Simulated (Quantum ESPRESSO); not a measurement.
Input of a Quantum ESPRESSO 7.5 run:

The input pw.in:

```
&CONTROL
  calculation = 'scf'
  prefix = 'pwscf'
  outdir = './tmp'
  pseudo_dir = './pseudo'
  tprnfor = .true.
  tstress = .true.
  disk_io = 'nowf'
/
&SYSTEM
  ibrav = 0
  nat = 6
  ntyp = 2
  ecutwfc = 55
  ecutrho = 440
  nbnd = 35
  occupations = 'smearing'
  smearing = 'fd'
  degauss = 0.00367493
/
&ELECTRONS
  conv_thr = 1.2d-09
  electron_maxstep = 120
  mixing_beta = 0.5
/
ATOMIC_SPECIES
Cu    63.5460 Cu.paw.z_11.ld1.psl.v1.0.0-low.upf
O     15.9990 O.pbe-n-kjpaw_psl.0.1.UPF
CELL_PARAMETERS angstrom
   4.1609370000    0.0000000000    0.0000000000
   0.0000000000    4.1609370000    0.0000000000
   0.0000000000    0.0000000000    3.8876430000
ATOMIC_POSITIONS crystal
Cu     0.5046300000    0.0054650000    0.4890610000
Cu    -0.0012760000    0.4995070000    0.4936580000
Cu     0.0108300000   -0.0044230000    0.0000840000
O      0.0034590000   -0.0051740000    0.5022680000
O      0.5044770000   -0.0063950000   -0.0007210000
O      0.0000170000    0.4958090000    0.0091190000
K_POINTS automatic
7 7 7 0 0 0
```

Potentials or basis: SSSP 1.3 efficiency PBE.

Launch:

```sh
$ OMP_NUM_THREADS=1 pw.x -in pw.in > pw.out
```

(1) Predict the largest force.

(2) Predict the band gap on the k mesh.

(3) What does it give for the pressure?

Results:

(1) 0.796 eV/Å.

(2) none (metal or under the smearing width).

(3) 1.9 GPa.

Caveat: an odd number of electrons without spin polarisation forces a metal; a magnetic or distorted state may lie lower; the run has no spin polarisation; semilocal functionals often make such compounds metallic where correlation or magnetic order opens a gap, which also shifts bond lengths.

Time and hardware: the PBE single point behind this (6 atoms in its input) needed 7.5 min (wall time) on one thread of Intel Xeon at 2.7 GHz. The host was shared with other jobs.
